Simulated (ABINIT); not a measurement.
The system is HfTe2.

```
Hf Te
1.0
     3.99240    0.00000    0.00000
    -1.99620    3.45752    0.00000
     0.00000    0.00000    7.03236
Hf Te
1 2
Cartesian
  0.0000 0.0000 0.0000
  1.9962 1.1525 5.2933
  0.0000 2.3050 1.7391
```

The cell is a database's computed one.

Program: ABINIT 10.8.3 (patched build). Alike in all runs: no spin polarisation; cell as given; smearing fermi-dirac 0.05 eV. Hardware: 1 thread of Arm Neoverse V1, on a shared host.

Q: Order these runs on this cell by their wall time, lowest first.
A. task band structure; level BLYP; potentials or basis JTH PAW PBE v2.0; k mesh 8 × 8 × 4; cutoff (eV) 517; fine-grid cutoff 1034.03 eV; mesh quality not flagged
B. task single point; level LDA; potentials or basis JTH PAW LDA v2.0; k mesh 3 × 3 × 2; cutoff (eV) 463; fine-grid cutoff 925.187 eV; mesh quality coarse
C. task single point; level r2SCAN; potentials or basis JTH PAW PBE v2.0; k mesh 3 × 3 × 2; cutoff (eV) 626; fine-grid cutoff 1224.51 eV; mesh quality coarse
D. task single point; level PBEsol; potentials or basis JTH PAW PBE v2.0; k mesh 3 × 3 × 2; cutoff (eV) 517; fine-grid cutoff 1034.03 eV; mesh quality coarse

A: B (8.1 s), D (22 s), C (60 s), A (130 s).

Caveats: some runs use coarse meshes.
